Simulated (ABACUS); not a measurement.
# ScB2 (P6/mmm) in ABACUS: notebook

The runs below take ScB2 through equation of state, with PBE.

Everything below comes from runs of ABACUS 3.10.1. Logs are shortened: lines on timing, memory, paths and dates and some standing lists are left out, and cuts for length are marked.

### 1 The crystal as given

It takes space group P6/mmm (No. 191, hexagonal). The conventional cell has a = 3.150 Å, b = 3.150 Å, c = 3.520 Å, α = 90.00°, β = 90.00°, γ = 120.00°. Sc (site symmetry 6/mmm) has 12 B at 2.53 Å as nearest neighbours. B (site symmetry -6m2) has 3 B at 1.82 Å as nearest neighbours.

### 2 Equation of state, PBE, 9.48 Å³/atom (volume scaled by 0.94)

Input file INPUT:

```
INPUT_PARAMETERS
suffix              ScB2
calculation         scf
basis_type          lcao
pseudo_dir          ./
orbital_dir         ./
symmetry            1
dft_functional      pbe
ecutwfc             100
pseudo_rcut         10
nspin               1
nbands              13
ks_solver           genelpa
smearing_method     fd
smearing_sigma      0.00367493
scf_thr             1e-07
scf_nmax            100
mixing_type         broyden
mixing_beta         0.7
cal_force           1
cal_stress          1
out_mul             1
```

Input file STRU:

```
ATOMIC_SPECIES
Sc 44.9559 Sc.upf
B 10.8100 B.upf

NUMERICAL_ORBITAL
Sc_confined-atom_8au_3s2p2d1f.orb
B_confined-atom_7au_2s2p1d.orb

LATTICE_CONSTANT
1.8897261246

LATTICE_VECTORS
3.0856962425 0.0000000000 0.0000000000
-1.5428481212 2.6722913343 0.0000000000
0.0000000000 0.0000000000 3.4481431027

ATOMIC_POSITIONS
Direct

Sc
0.0
1
0.0000000000 0.0000000000 0.0000000000 1 1 1

B
0.0
2
0.6666666667 0.3333333333 0.5000000000 1 1 1
0.3333333333 0.6666666667 0.5000000000 1 1 1
```

Input file KPT:

```
K_POINTS
0
Gamma
10 10 8 0 0 0
```

Potentials or basis: PseudoDojo NC SR 0.4.1 PBE standard, DZP LCAO (the cutoffs set its grid).

The run is started by

```
OMP_NUM_THREADS=1 mpirun -np 4 abacus > log
```

running log:

```text
ABACUS v3.10.1

               Atomic-orbital Based Ab-initio Computation at UStc

 ------------------------------------------------------------------------------------

 READING GENERAL INFORMATION
                           global_out_dir = OUT.ScB2/
                           global_in_card = INPUT
                               pseudo_dir = ./
                              orbital_dir = ./
                                    DSIZE = 4
                                    GSIZE = 1

 READING UNITCELL INFORMATION
                                    ntype = 2
                  lattice constant (Bohr) = 1.88973
              lattice constant (Angstrom) = 1

 READING ATOM TYPE 1
                               atom label = Sc
                      L=0, number of zeta = 3
                      L=1, number of zeta = 2
                      L=2, number of zeta = 2
                      L=3, number of zeta = 1
             number of atom for this type = 1

 READING ATOM TYPE 2
                               atom label = B
                      L=0, number of zeta = 2
                      L=1, number of zeta = 2
                      L=2, number of zeta = 1
             number of atom for this type = 2

                        TOTAL ATOM NUMBER = 3
DIRECT COORDINATES
    atom                   x                   y                   z     mag                  vx                  vy                  vz
taud_Sc1            0.0000000000        0.0000000000        0.0000000000  0.0000        0.0000000000        0.0000000000        0.0000000000
taud_B1            0.6666666667        0.3333333333        0.5000000000  0.0000        0.0000000000        0.0000000000        0.0000000000
taud_B2            0.3333333333        0.6666666667        0.5000000000  0.0000        0.0000000000        0.0000000000        0.0000000000

                          Volume (Bohr^3) = 191.875
                             Volume (A^3) = 28.4329

 Lattice vectors: (Cartesian coordinate: in unit of a_0)
              +3.0857                  +0                  +0
             -1.54285            +2.67229                  +0
                   +0                  +0            +3.44814
 Reciprocal vectors: (Cartesian coordinate: in unit of 2 pi/a_0)
            +0.324076           +0.187105                  -0
                   -0           +0.374211                  -0
                   +0                  -0           +0.290011
 The esolver type has been set to : ksdft_lcao

                PAO radial cut off (Bohr) = 10

 Read in pseudopotential file is Sc.upf
                     pseudopotential type = NC
          exchange-correlation functional = PBE
                 nonlocal core correction = 1
                        valence electrons = 11
                                     lmax = 2
                           number of zeta = 4
                     number of projectors = 6
                           L of projector = 0
[... 5 lines left out ...]
                PAO radial cut off (Bohr) = 10

[... 216 lines left out ...]
                            UnitCellTotal = 125
              Atom number in sub-FFT-grid = 3
    Local orbitals number in sub-FFT-grid = 52
                                ParaV.nnr = 56278
                                 init_chg = atomic

 LCAO ALGORITHM --------------- ION=   1  ELEC=   1--------------------------------

 Density error is 0.11197761977
----------------------------------------------------------
     Energy           Rydberg                 eV
----------------------------------------------------------
 E_KohnSham     -108.6147337395      -1477.7792656106
 E_Harris       -111.1993846195      -1512.9452449183
 E_Fermi        0.9731971174         13.2410260740
----------------------------------------------------------
[... 80 lines left out ...]
 Density error is 1.62898524715e-08
----------------------------------------------------------
     Energy           Rydberg                 eV
----------------------------------------------------------
 E_KohnSham     -108.7251644029      -1479.2817518667
 E_KS(sigma->0) -108.7248689020      -1479.2777313706
 E_Harris       -108.7251642307      -1479.2817495239
 E_band         -5.6880255935        -77.3895584413
 E_one_elec     -19.0719783206       -259.4875772921
 E_Hartree      17.9942645664        244.8245294232
 E_xc           -21.3757436102       -290.8319120859
 E_Ewald        -86.2711160368       -1173.7787509197
 E_entropy(-TS) -0.0005910018        -0.0080409922
 E_descf        0.0000000000         0.0000000000
 E_exx          0.0000000000         0.0000000000
 E_Fermi        0.9448131310         12.8548421271
----------------------------------------------------------

 charge density convergence is achieved
 final etot is -1479.2817519 eV
 EFERMI = 12.854842127 eV

 STATE ENERGY(eV) AND OCCUPATIONS    NSPIN == 1
 1/70 kpoint (Cartesian) = 0.0000 0.0000 0.0000 (810 pws)
       1       -35.2030     0.00250000
       2       -13.9470     0.00250000
       3       -13.5892     0.00250000
       4       -13.5892     0.00250000
       5        1.02064     0.00250000
       6        11.3031     0.00250000
       7        11.9293     0.00250000
       8        11.9293     0.00250000
       9        12.4213     0.00249957
      10        17.2147    3.37788e-41
      11        17.2147    3.37788e-41
      12        18.0244    3.13297e-48
      13        18.0244    3.13297e-48
[... 61 lines left out ...]
 6/70 kpoint (Cartesian) = 0.16204 0.28066 0.0000 (778 pws)
       1       -35.1143     0.00750000
       2       -14.2074     0.00750000
       3       -13.8307     0.00750000
       4       -13.7272     0.00750000
       5        5.09845     0.00750000
       6        5.12183     0.00750000
       7        10.8374     0.00750000
       8        10.9015     0.00750000
       9        12.3876     0.00749935
      10        16.4807    2.40673e-34
      11        16.6619    6.42066e-36
      12        18.2300    1.53961e-49
      13        18.4916    8.21105e-52

[... levels at 64 further k points ...]

 correction force for each atom along direction 1 is -5.93044e-15
 correction force for each atom along direction 2 is -5.58581e-15
 correction force for each atom along direction 3 is -2.42798e-14
------------------------------------------------------------------------------------------
 TOTAL-FORCE (eV/Angstrom)
------------------------------------------------------------------------------------------
                       Sc1         0.0000000000         0.0000000000         0.0000000000
                        B1         0.0000000000         0.0000000000         0.0000000000
                        B2         0.0000000000         0.0000000000         0.0000000000
------------------------------------------------------------------------------------------

----------------------------------------------------------------
 TOTAL-STRESS (KBAR)
----------------------------------------------------------------
       136.1216900481        -0.0000000025         0.0000000000
        -0.0000000025       136.1216900550         0.0000000000
         0.0000000000         0.0000000000       117.1239780156
----------------------------------------------------------------
 TOTAL-PRESSURE: 129.789119 KBAR

 --------------------------------------------
 !FINAL_ETOT_IS -1479.2817518666938668 eV
 --------------------------------------------
```

stdout:

```text
ABACUS v3.10.1

               Atomic-orbital Based Ab-initio Computation at UStc

%%%%%%%%%%%%%%%%%%%%%%%%%%%%%%%%%%%%%%%%%%%%%%%%%%%%%%%%%%%%%%%%%%%%%%%%%%%%%%%%%%%%%%%%%%%%%%%%%%%%%%%%%
 Warning: the number of valence electrons in pseudopotential > 3 for Sc: [Ar] 3d1 4s2
[... 35 lines left out ...]
 TOTAL-STRESS (KBAR)
----------------------------------------------------------------
       136.1216900481        -0.0000000025         0.0000000000
        -0.0000000025       136.1216900550         0.0000000000
         0.0000000000         0.0000000000       117.1239780156
----------------------------------------------------------------
 TOTAL-PRESSURE: 129.789119 KBAR
```

mulliken.txt:

```text
 0
CALCULATE THE MULLIkEN ANALYSIS FOR EACH ATOM
 Total charge:	17
Decomposed Mulliken populations
0                             Zeta of Sc              Spin 1
[... 28 lines left out ...]

fz^3                                   0              0.0199
fxz^2                                  0              0.0210
fyz^2                                  0              0.0230
fzx^2-zy^2                             0              0.0325
fxyz                                   0              0.0462
fx^3-3*xy^2                            0              0.0097
f3yx^2-y^3                             0              0.0206
SUM OVER M                                            0.1729
SUM OVER M+Zeta                                       0.1729

SUM OVER M+Zeta+L                                    10.6863

Total Charge on atom:                 Sc             10.6863
[... 53 lines left out ...]
SUM OVER M+Zeta+L                                     3.1568

Total Charge on atom:                  B              3.1568
```

Wall time 11 s (4 MPI ranks of Intel Xeon at 2.80GHz (Skylake/Cascade Lake), shared host); peak memory 0.48 GiB.

Results:

```yaml
Free_energy: -1479.2818 eV
Pressure: 13.0 GPa
Band_gap_on_the_k_mesh: none (metal or under the smearing width)
Mulliken_charges: Sc +0.31; B -0.16 e
```

Caveat: the atomic orbitals were generated for these runs and aren't a published set; Mulliken charges move with the basis; the basis of atomic orbitals isn't converged, which shifts pressures, moduli and gaps.

### 3 Equation of state, PBE, 9.68 Å³/atom (volume scaled by 0.96)

INPUT is that of step 2.

Edit STRU of step 2 so:

```diff
@@ -12,5 +12,5 @@
 LATTICE_VECTORS
-3.0856962425 0.0000000000 0.0000000000
--1.5428481212 2.6722913343 0.0000000000
-0.0000000000 0.0000000000 3.4481431027
+3.1074272137 0.0000000000 0.0000000000
+-1.5537136068 2.6911109074 0.0000000000
+0.0000000000 0.0000000000 3.4724266007
```

KPT is that of step 2.

Potentials or basis: PseudoDojo NC SR 0.4.1 PBE standard, DZP LCAO (the cutoffs set its grid).

The run is started by

```
OMP_NUM_THREADS=1 mpirun -np 4 abacus > log
```

Run time: 11 s. Hardware: 4 MPI ranks of Intel Xeon at 2.80GHz (Skylake/Cascade Lake), shared host; peak memory 0.48 GiB.

The run converged. Its results:

```
Free energy            : -1479.3215 eV
Pressure               : 8.1 GPa
Band gap on the k mesh : none (metal or under the smearing width)
Mulliken charges       : Sc +0.30; B -0.15 e
```

Caveat: the atomic orbitals were generated for these runs and aren't a published set; Mulliken charges move with the basis; the basis of atomic orbitals isn't converged, which shifts pressures, moduli and gaps.

### 4 Equation of state, PBE, 9.88 Å³/atom (volume scaled by 0.98)

INPUT is that of step 3.

Edit STRU of step 3 so:

```diff
@@ -12,5 +12,5 @@
 LATTICE_VECTORS
-3.1074272137 0.0000000000 0.0000000000
--1.5537136068 2.6911109074 0.0000000000
-0.0000000000 0.0000000000 3.4724266007
+3.1288584234 0.0000000000 0.0000000000
+-1.5644292117 2.7096708795 0.0000000000
+0.0000000000 0.0000000000 3.4963751271
```

KPT is that of step 3.

The run is started by

```
OMP_NUM_THREADS=1 mpirun -np 4 abacus > log
```

Wall time 11 s (4 MPI ranks of Intel Xeon at 2.80GHz (Skylake/Cascade Lake), shared host); peak memory 0.48 GiB.

It converged, with:

```yaml
Free_energy: -1479.3437 eV
Pressure: 3.7 GPa
Band_gap_on_the_k_mesh: none (metal or under the smearing width)
Mulliken_charges: Sc +0.29; B -0.14 e
```

Caveat: the atomic orbitals were generated for these runs and aren't a published set; Mulliken charges move with the basis; the basis of atomic orbitals isn't converged, which shifts pressures, moduli and gaps.

### 5 Equation of state, PBE, 10.08 Å³/atom

INPUT is that of step 4.

Edit STRU of step 4 so:

```diff
@@ -12,5 +12,5 @@
 LATTICE_VECTORS
-3.1288584234 0.0000000000 0.0000000000
--1.5644292117 2.7096708795 0.0000000000
-0.0000000000 0.0000000000 3.4963751271
+3.1500000000 0.0000000000 0.0000000000
+-1.5750000000 2.7279800219 0.0000000000
+0.0000000000 0.0000000000 3.5200000000
```

KPT is that of step 4.

The run is started by

```
OMP_NUM_THREADS=1 mpirun -np 4 abacus > log
```

Run time: 10 s. Hardware: 4 MPI ranks of Intel Xeon at 2.80GHz (Skylake/Cascade Lake), shared host; peak memory 0.48 GiB.

The run converged. Its results:

```yaml
Free_energy: -1479.3501 eV
Pressure: -0.3 GPa
Band_gap_on_the_k_mesh: none (metal or under the smearing width)
Mulliken_charges: Sc +0.27; B -0.14 e
```

Caveat: the atomic orbitals were generated for these runs and aren't a published set; Mulliken charges move with the basis; the basis of atomic orbitals isn't converged, which shifts pressures, moduli and gaps.

### 6 Equation of state, PBE, 10.28 Å³/atom (volume scaled by 1.02)

INPUT is that of step 5.

Edit STRU of step 5 so:

```diff
@@ -12,5 +12,5 @@
 LATTICE_VECTORS
-3.1500000000 0.0000000000 0.0000000000
--1.5750000000 2.7279800219 0.0000000000
-0.0000000000 0.0000000000 3.5200000000
+3.1708615351 0.0000000000 0.0000000000
+-1.5854307676 2.7460466413 0.0000000000
+0.0000000000 0.0000000000 3.5433119377
```

KPT is that of step 5.

Potentials or basis: PseudoDojo NC SR 0.4.1 PBE standard, DZP LCAO (the cutoffs set its grid).

The run is started by

```
OMP_NUM_THREADS=1 mpirun -np 4 abacus > log
```

It took 10 s on 4 MPI ranks of Intel Xeon at 2.80GHz (Skylake/Cascade Lake), shared host; peak memory 0.48 GiB.

The run converged. Its results:

| Item | Value |
| --- | --- |
| Free energy | -1479.3420 eV |
| Pressure | -3.9 GPa |
| Band gap on the k mesh | none (metal or under the smearing width) |
| Mulliken charges | Sc +0.26; B -0.13 e |

Caveat: the atomic orbitals were generated for these runs and aren't a published set; Mulliken charges move with the basis; the basis of atomic orbitals isn't converged, which shifts pressures, moduli and gaps.

### 7 Equation of state, PBE, 10.49 Å³/atom (volume scaled by 1.04)

INPUT is that of step 6.

Edit STRU of step 6 so:

```diff
@@ -12,5 +12,5 @@
 LATTICE_VECTORS
-3.1708615351 0.0000000000 0.0000000000
--1.5854307676 2.7460466413 0.0000000000
-0.0000000000 0.0000000000 3.5433119377
+3.1914521220 0.0000000000 0.0000000000
+-1.5957260610 2.7638786126 0.0000000000
+0.0000000000 0.0000000000 3.5663211014
```

KPT is that of step 6.

The run is started by

```
OMP_NUM_THREADS=1 mpirun -np 4 abacus > log
```

It took 9.7 s on 4 MPI ranks of Intel Xeon at 2.80GHz (Skylake/Cascade Lake), shared host; peak memory 0.48 GiB.

It converged, with:

```yaml
Free_energy: -1479.3209 eV
Pressure: -7.2 GPa
Band_gap_on_the_k_mesh: none (metal or under the smearing width)
Mulliken_charges: Sc +0.25; B -0.13 e
```

Caveat: the atomic orbitals were generated for these runs and aren't a published set; Mulliken charges move with the basis; the basis of atomic orbitals isn't converged, which shifts pressures, moduli and gaps.

### 8 Equation of state, PBE, 10.69 Å³/atom (volume scaled by 1.06)

INPUT is that of step 7.

Edit STRU of step 7 so:

```diff
@@ -12,5 +12,5 @@
 LATTICE_VECTORS
-3.1914521220 0.0000000000 0.0000000000
--1.5957260610 2.7638786126 0.0000000000
-0.0000000000 0.0000000000 3.5663211014
+3.2117803906 0.0000000000 0.0000000000
+-1.6058901953 2.7814834096 0.0000000000
+0.0000000000 0.0000000000 3.5890371349
```

KPT is that of step 7.

The run is started by

```
OMP_NUM_THREADS=1 mpirun -np 4 abacus > log
```

It took 9.4 s on 4 MPI ranks of Intel Xeon at 2.80GHz (Skylake/Cascade Lake), shared host; peak memory 0.48 GiB.

It converged, with:

```yaml
Free_energy: -1479.2878 eV
Pressure: -10.2 GPa
Band_gap_on_the_k_mesh: none (metal or under the smearing width)
Mulliken_charges: Sc +0.24; B -0.12 e
```

Caveat: the atomic orbitals were generated for these runs and aren't a published set; Mulliken charges move with the basis; the basis of atomic orbitals isn't converged, which shifts pressures, moduli and gaps.

### 9 Equation of state, PBE

Potentials or basis: PseudoDojo NC SR 0.4.1 PBE standard, DZP LCAO (the cutoffs set its grid).

No new run: the results of the series are fitted here.

Results:

| Item | Value |
| --- | --- |
| Equilibrium volume | 10.07 Å³/atom |
| Bulk modulus at fixed shape and positions | 192 GPa |
| Pressure derivative of the bulk modulus | 3.8 |

Energy against volume, from the lowest point:
```
volume (Å³/atom)  energy (meV/atom)
           9.478              22.78
           9.679               9.54
           9.881               2.12
          10.083               0.00
          10.284               2.69
          10.486               9.73
          10.688              20.76
```

Caveat: the atomic orbitals were generated for these runs and aren't a published set; the cell was scaled at fixed shape and fractional positions, which overstates the stiffness of a crystal with free parameters, most of all of layers and chains; the basis of atomic orbitals isn't converged, which shifts pressures, moduli and gaps.
